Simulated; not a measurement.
## SnPd₃: eigenvalues along the path

```
Sn Pd
1.0
     4.00703    0.00000    0.00000
     0.00000    4.00703    0.00000
     0.00000    0.00000    4.00703
Sn Pd
1 3
Cartesian
  0.0000 0.0000 0.0000
  0.0000 2.0035 2.0035
  2.0035 2.0035 0.0000
  2.0035 0.0000 2.0035
```

Atoms are numbered in the order listed.

The cell is the one relaxed in the Materials Project (mp-718), not relaxed further here; entries there can be hypothetical.

Spin polarisation is left out, and whether a magnetic state lies lower isn't shown here.

Spin–orbit coupling is left out, though it moves levels of the heavy atoms by tenths of an eV or more.

The calculation used DFT, PBE, all-electron LAPW, scalar-relativistic.

Numerical set-up: a Γ-centred 10×10×10 k mesh, Fermi–Dirac smearing of 0.03 eV, basis error target 0.5 meV/atom, no spin polarisation.

Path points, in fractions of the reciprocal vectors: Γ (0.000, 0.000, 0.000), X (0.000, 0.500, 0.000), M (0.500, 0.500, 0.000), R (0.500, 0.500, 0.500). Levels in eV from the Fermi level; bands 32 to 61, counted from the lowest band of the run. The gap is zero.

```
# k(1/Å) point b32 b33 b34 b35 b36 b37 b38 b39 b40 b41 b42 b43 b44 b45 b46 b47 b48 b49 b50 b51 b52 b53 b54 b55 b56 b57 b58 b59 b60 b61
0.000 Γ -21.35 -21.35 -21.34 -21.34 -21.34 -10.15 -5.18 -4.28 -4.28 -4.24 -4.24 -4.24 -2.02 -2.02 -2.02 -0.96 -0.96 -0.46 -0.12 -0.12 -0.12 -0.02 -0.02 -0.02 4.02 7.41 7.41 9.13 9.13 9.13
0.098 - -21.35 -21.35 -21.34 -21.34 -21.34 -10.11 -5.16 -4.31 -4.25 -4.23 -4.23 -4.23 -2.08 -2.08 -2.03 -1.02 -0.96 -0.49 -0.36 -0.36 -0.27 -0.01 0.31 0.31 4.17 7.40 7.42 9.12 9.12 9.16
0.196 - -21.35 -21.35 -21.34 -21.34 -21.34 -10.00 -5.08 -4.39 -4.21 -4.21 -4.20 -4.16 -2.23 -2.23 -2.08 -1.23 -0.96 -0.61 -0.61 -0.60 -0.57 -0.01 0.78 0.78 4.46 7.40 7.53 9.05 9.05 9.29
0.294 - -21.35 -21.34 -21.34 -21.33 -21.33 -9.81 -4.98 -4.55 -4.18 -4.18 -4.16 -4.02 -2.41 -2.41 -2.14 -1.60 -0.98 -0.88 -0.86 -0.86 -0.69 -0.01 1.34 1.34 4.61 7.38 7.75 8.78 8.78 9.62
0.392 - -21.35 -21.34 -21.33 -21.33 -21.33 -9.57 -4.99 -4.66 -4.15 -4.15 -4.11 -3.83 -2.55 -2.55 -2.22 -1.97 -1.11 -1.11 -1.11 -1.03 -0.82 -0.01 1.95 1.95 4.56 7.37 7.99 8.28 8.28 9.66
0.490 - -21.35 -21.34 -21.33 -21.33 -21.33 -9.27 -5.32 -4.53 -4.12 -4.12 -4.05 -3.61 -2.64 -2.64 -2.31 -2.25 -1.36 -1.36 -1.34 -1.19 -0.88 -0.01 2.59 2.59 4.40 7.36 7.66 7.66 8.14 9.24
0.588 - -21.34 -21.34 -21.33 -21.33 -21.32 -8.96 -5.73 -4.36 -4.12 -4.12 -3.99 -3.39 -2.65 -2.65 -2.41 -2.39 -1.59 -1.59 -1.54 -1.39 -0.89 -0.01 3.24 3.24 4.22 7.00 7.00 7.34 8.21 8.92
0.686 - -21.34 -21.34 -21.33 -21.33 -21.32 -8.70 -6.08 -4.23 -4.12 -4.12 -3.95 -3.20 -2.62 -2.62 -2.49 -2.44 -1.77 -1.77 -1.69 -1.57 -0.90 -0.01 3.81 3.81 4.09 6.42 6.42 7.33 8.25 8.72
0.784 X -21.34 -21.34 -21.33 -21.33 -21.32 -8.59 -6.23 -4.18 -4.12 -4.12 -3.94 -3.13 -2.60 -2.60 -2.52 -2.46 -1.84 -1.84 -1.75 -1.65 -0.90 -0.01 4.05 4.08 4.08 6.15 6.15 7.33 8.25 8.65
0.882 - -21.34 -21.33 -21.33 -21.33 -21.32 -8.56 -6.19 -4.15 -4.14 -4.13 -3.92 -3.13 -2.75 -2.60 -2.47 -2.37 -1.97 -1.82 -1.64 -1.60 -0.91 -0.07 3.38 4.13 4.66 5.64 6.23 7.52 8.43 9.07
0.980 - -21.34 -21.33 -21.33 -21.33 -21.31 -8.50 -6.09 -4.22 -4.18 -4.08 -3.88 -3.16 -2.92 -2.60 -2.50 -2.22 -2.11 -1.79 -1.62 -1.41 -0.96 -0.22 2.72 4.30 4.69 5.10 6.47 8.06 8.52 10.14
1.078 - -21.34 -21.33 -21.33 -21.33 -21.31 -8.39 -5.93 -4.35 -4.24 -3.96 -3.81 -3.20 -3.06 -2.59 -2.52 -2.18 -2.10 -1.75 -1.60 -1.25 -1.02 -0.44 2.13 3.72 4.56 5.40 6.82 8.61 8.84 11.39
1.176 - -21.34 -21.33 -21.33 -21.33 -21.31 -8.25 -5.72 -4.52 -4.31 -3.82 -3.71 -3.27 -3.15 -2.59 -2.54 -2.20 -2.03 -1.71 -1.62 -1.14 -1.06 -0.70 1.65 2.82 4.92 5.62 7.26 8.74 9.65 10.93
1.274 - -21.34 -21.33 -21.33 -21.33 -21.30 -8.10 -5.49 -4.71 -4.38 -3.67 -3.61 -3.34 -3.17 -2.58 -2.55 -2.16 -2.01 -1.70 -1.68 -1.09 -1.06 -0.95 1.30 2.05 5.34 5.79 7.75 8.91 9.95 10.18
1.372 - -21.35 -21.33 -21.33 -21.33 -21.30 -7.95 -5.28 -4.90 -4.44 -3.56 -3.51 -3.40 -3.10 -2.56 -2.55 -2.10 -2.05 -1.82 -1.66 -1.18 -1.09 -1.03 1.08 1.45 5.78 5.94 8.22 9.11 9.51 9.74
1.470 - -21.35 -21.33 -21.33 -21.33 -21.30 -7.84 -5.14 -5.03 -4.48 -3.49 -3.44 -3.43 -2.98 -2.55 -2.55 -2.11 -2.04 -1.95 -1.65 -1.34 -1.13 -1.02 0.97 1.07 6.04 6.17 8.61 8.98 9.31 9.51
1.568 M -21.35 -21.33 -21.33 -21.33 -21.29 -7.80 -5.08 -5.08 -4.49 -3.46 -3.46 -3.41 -2.92 -2.55 -2.55 -2.13 -2.02 -2.02 -1.65 -1.40 -1.15 -1.01 0.94 0.94 6.08 6.34 8.77 8.77 9.42 9.42
1.707 - -21.35 -21.33 -21.33 -21.33 -21.30 -7.88 -5.13 -5.03 -4.47 -3.52 -3.45 -3.42 -3.04 -2.68 -2.42 -2.10 -2.00 -1.94 -1.66 -1.29 -1.13 -1.00 0.94 1.25 6.00 6.01 8.81 8.84 9.39 9.40
1.845 - -21.34 -21.33 -21.33 -21.33 -21.30 -8.15 -5.15 -4.90 -4.40 -3.70 -3.51 -3.31 -3.29 -2.96 -2.14 -2.01 -2.00 -1.74 -1.70 -1.21 -1.04 -0.87 0.94 2.11 5.18 5.89 8.89 9.07 9.30 9.43
1.984 - -21.34 -21.33 -21.33 -21.33 -21.31 -8.57 -5.05 -4.74 -4.34 -3.96 -3.58 -3.45 -3.29 -3.02 -2.17 -1.82 -1.79 -1.77 -1.47 -1.25 -0.77 -0.70 0.94 3.32 4.18 5.84 8.98 9.04 9.42 9.49
2.122 - -21.34 -21.33 -21.33 -21.33 -21.32 -9.05 -4.85 -4.59 -4.31 -4.22 -3.82 -3.60 -3.25 -2.57 -2.41 -1.84 -1.59 -1.42 -1.20 -1.17 -0.54 -0.52 0.91 3.16 4.65 5.93 8.57 9.06 9.33 9.85
2.261 - -21.34 -21.33 -21.33 -21.33 -21.33 -9.50 -4.82 -4.47 -4.29 -4.28 -4.01 -3.87 -2.92 -2.53 -2.00 -1.91 -1.33 -1.13 -1.07 -0.89 -0.41 -0.31 0.83 2.17 5.32 6.62 8.03 8.37 9.11 10.01
2.400 - -21.35 -21.34 -21.34 -21.34 -21.33 -9.85 -4.99 -4.37 -4.27 -4.23 -4.15 -4.07 -2.54 -2.40 -1.97 -1.41 -1.05 -1.04 -0.75 -0.66 -0.30 -0.15 0.65 1.27 4.97 7.48 7.62 8.13 9.13 9.95
2.538 - -21.35 -21.35 -21.34 -21.34 -21.34 -10.07 -5.13 -4.30 -4.25 -4.25 -4.22 -4.20 -2.18 -2.14 -2.00 -1.05 -0.99 -0.59 -0.51 -0.45 -0.18 -0.05 0.36 0.51 4.33 7.42 7.44 8.89 9.13 9.38
2.677 Γ -21.35 -21.35 -21.34 -21.34 -21.34 -10.15 -5.18 -4.28 -4.28 -4.24 -4.24 -4.24 -2.02 -2.02 -2.02 -0.96 -0.96 -0.46 -0.12 -0.12 -0.12 -0.02 -0.02 -0.02 4.02 7.41 7.41 9.13 9.13 9.13
2.847 - -21.35 -21.35 -21.34 -21.34 -21.34 -10.03 -5.11 -4.27 -4.27 -4.27 -4.19 -4.19 -2.31 -2.07 -2.07 -1.04 -1.04 -0.63 -0.63 -0.55 -0.10 -0.07 0.51 0.51 4.50 7.44 7.44 8.71 9.32 9.32
3.016 - -21.34 -21.34 -21.33 -21.33 -21.33 -9.71 -4.92 -4.36 -4.26 -4.26 -4.04 -4.04 -2.87 -2.19 -2.19 -1.31 -1.31 -1.07 -1.07 -0.85 -0.16 -0.08 0.98 0.98 5.65 7.66 7.66 7.73 8.90 8.90
3.186 - -21.34 -21.34 -21.33 -21.33 -21.33 -9.21 -4.97 -4.29 -4.24 -4.24 -3.82 -3.82 -3.19 -2.39 -2.39 -1.64 -1.64 -1.32 -1.31 -1.31 -0.22 -0.07 1.22 1.22 6.06 7.30 7.30 7.63 8.78 8.78
3.356 - -21.34 -21.34 -21.33 -21.32 -21.32 -8.66 -5.30 -4.19 -4.19 -3.98 -3.57 -3.57 -3.09 -2.74 -2.74 -1.82 -1.73 -1.73 -1.46 -1.46 -0.26 -0.04 1.14 1.14 4.81 6.30 6.30 9.32 9.83 9.83
3.526 - -21.34 -21.34 -21.34 -21.31 -21.31 -8.25 -5.35 -4.14 -4.14 -3.74 -3.39 -3.39 -2.99 -2.99 -2.60 -2.29 -1.74 -1.74 -1.45 -1.45 -0.30 0.04 0.75 0.75 3.45 5.53 5.53 9.03 11.20 11.20
3.695 - -21.34 -21.34 -21.34 -21.31 -21.31 -8.16 -4.97 -4.20 -4.20 -3.48 -3.26 -3.26 -2.91 -2.91 -2.66 -1.99 -1.78 -1.78 -1.37 -1.37 -0.33 0.19 0.19 0.20 2.19 5.08 5.08 7.05 12.57 12.57
3.865 - -21.35 -21.35 -21.35 -21.30 -21.30 -8.23 -4.54 -4.35 -4.35 -3.04 -3.04 -2.96 -2.89 -2.67 -2.67 -1.80 -1.80 -1.68 -1.48 -1.48 -0.34 -0.23 -0.23 0.50 1.22 4.86 4.86 5.47 13.49 13.49
4.035 R -21.35 -21.35 -21.35 -21.30 -21.30 -8.27 -4.41 -4.41 -4.41 -2.97 -2.97 -2.97 -2.41 -2.41 -2.41 -1.87 -1.87 -1.87 -1.65 -1.65 -0.35 -0.35 -0.35 0.74 0.86 4.80 4.80 4.80 13.76 13.76
4.173 - -21.35 -21.35 -21.35 -21.30 -21.30 -8.24 -4.46 -4.43 -4.33 -3.03 -3.01 -2.92 -2.79 -2.68 -2.58 -1.85 -1.74 -1.72 -1.53 -1.51 -0.36 -0.30 -0.25 0.58 1.09 4.80 4.92 5.23 13.47 13.62
4.312 - -21.35 -21.35 -21.34 -21.31 -21.30 -8.18 -4.63 -4.56 -4.12 -3.31 -3.20 -3.14 -2.88 -2.84 -2.77 -1.86 -1.77 -1.76 -1.36 -1.32 -0.39 -0.33 0.10 0.66 1.58 4.82 5.34 6.27 12.68 12.89
4.451 - -21.34 -21.34 -21.34 -21.31 -21.30 -8.12 -4.92 -4.77 -3.82 -3.62 -3.36 -3.31 -3.01 -2.96 -2.51 -2.33 -1.82 -1.64 -1.35 -1.21 -0.69 -0.44 0.70 1.36 2.02 4.86 6.19 7.62 11.43 11.64
4.589 - -21.34 -21.34 -21.34 -21.32 -21.30 -8.14 -5.28 -4.87 -3.82 -3.60 -3.48 -3.18 -3.11 -3.05 -2.84 -2.16 -1.90 -1.47 -1.44 -1.18 -1.10 -0.48 1.44 2.28 2.31 4.95 7.46 9.15 9.74 10.53
4.728 - -21.33 -21.33 -21.33 -21.33 -21.31 -8.26 -5.65 -4.76 -3.95 -3.81 -3.42 -3.16 -3.16 -2.95 -2.95 -1.99 -1.84 -1.56 -1.52 -1.26 -1.21 -0.47 2.25 2.48 3.37 5.14 8.00 9.10 9.45 10.77
4.866 - -21.34 -21.33 -21.33 -21.33 -21.31 -8.42 -5.95 -4.50 -4.04 -3.98 -3.75 -3.16 -2.91 -2.89 -2.68 -2.06 -1.91 -1.70 -1.67 -1.33 -1.05 -0.33 2.78 3.07 4.48 5.45 6.48 8.46 10.04 10.41
5.005 - -21.34 -21.33 -21.33 -21.33 -21.31 -8.54 -6.16 -4.23 -4.13 -4.08 -3.90 -3.14 -2.78 -2.68 -2.50 -2.26 -2.02 -1.80 -1.64 -1.53 -0.93 -0.12 3.28 3.76 5.14 5.55 5.88 7.67 8.88 9.20
5.144 X -21.34 -21.34 -21.33 -21.33 -21.32 -8.59 -6.23 -4.18 -4.12 -4.12 -3.94 -3.13 -2.60 -2.60 -2.52 -2.46 -1.84 -1.84 -1.75 -1.65 -0.90 -0.01 4.05 4.08 4.08 6.15 6.15 7.33 8.25 8.65
6.252 R -21.35 -21.35 -21.35 -21.30 -21.30 -8.27 -4.41 -4.41 -4.41 -2.97 -2.97 -2.97 -2.41 -2.41 -2.41 -1.87 -1.87 -1.87 -1.65 -1.65 -0.35 -0.35 -0.35 0.74 0.86 4.80 4.80 4.80 13.76 13.76
6.350 - -21.35 -21.35 -21.35 -21.30 -21.30 -8.26 -4.42 -4.42 -4.39 -2.99 -2.99 -2.95 -2.58 -2.57 -2.57 -1.90 -1.73 -1.73 -1.65 -1.55 -0.38 -0.30 -0.30 0.64 0.98 4.86 4.86 4.97 13.51 13.81
6.448 - -21.35 -21.35 -21.35 -21.30 -21.30 -8.21 -4.46 -4.46 -4.32 -3.09 -3.09 -2.93 -2.89 -2.75 -2.75 -1.98 -1.65 -1.55 -1.55 -1.40 -0.46 -0.14 -0.14 0.38 1.33 5.03 5.03 5.44 12.81 13.95
6.546 - -21.35 -21.34 -21.34 -21.31 -21.30 -8.15 -4.55 -4.55 -4.21 -3.32 -3.26 -3.26 -2.81 -2.81 -2.80 -2.10 -1.65 -1.50 -1.50 -1.28 -0.59 0.06 0.11 0.11 1.87 5.34 5.34 6.12 11.82 14.17
6.644 - -21.35 -21.34 -21.34 -21.31 -21.30 -8.06 -4.68 -4.68 -4.07 -3.69 -3.38 -3.38 -2.80 -2.80 -2.67 -2.25 -1.65 -1.56 -1.56 -1.22 -0.76 -0.28 0.39 0.39 2.55 5.79 5.79 6.94 10.71 13.55
6.742 - -21.35 -21.33 -21.33 -21.32 -21.30 -7.97 -4.83 -4.83 -4.01 -3.90 -3.43 -3.43 -2.75 -2.75 -2.52 -2.43 -1.67 -1.67 -1.65 -1.18 -0.95 -0.58 0.63 0.63 3.34 6.41 6.41 7.87 9.56 12.45
6.840 - -21.35 -21.33 -21.33 -21.32 -21.30 -7.88 -4.96 -4.96 -4.27 -3.70 -3.45 -3.45 -2.68 -2.68 -2.63 -2.35 -1.82 -1.82 -1.65 -1.16 -1.15 -0.81 0.80 0.80 4.23 7.17 7.17 8.41 8.86 11.32
6.938 - -21.35 -21.33 -21.33 -21.33 -21.29 -7.82 -5.05 -5.05 -4.44 -3.51 -3.46 -3.46 -2.82 -2.59 -2.59 -2.20 -1.95 -1.95 -1.65 -1.32 -1.15 -0.96 0.91 0.91 5.18 7.30 8.04 8.04 9.89 10.22
7.036 M -21.35 -21.33 -21.33 -21.33 -21.29 -7.80 -5.08 -5.08 -4.49 -3.46 -3.46 -3.41 -2.92 -2.55 -2.55 -2.13 -2.02 -2.02 -1.65 -1.40 -1.15 -1.01 0.94 0.94 6.08 6.34 8.77 8.77 9.42 9.42
```

Cost: the run behind this (4 atoms in its input) took 1.8 min of wall time on one thread (processor not recorded). The program was a development build.
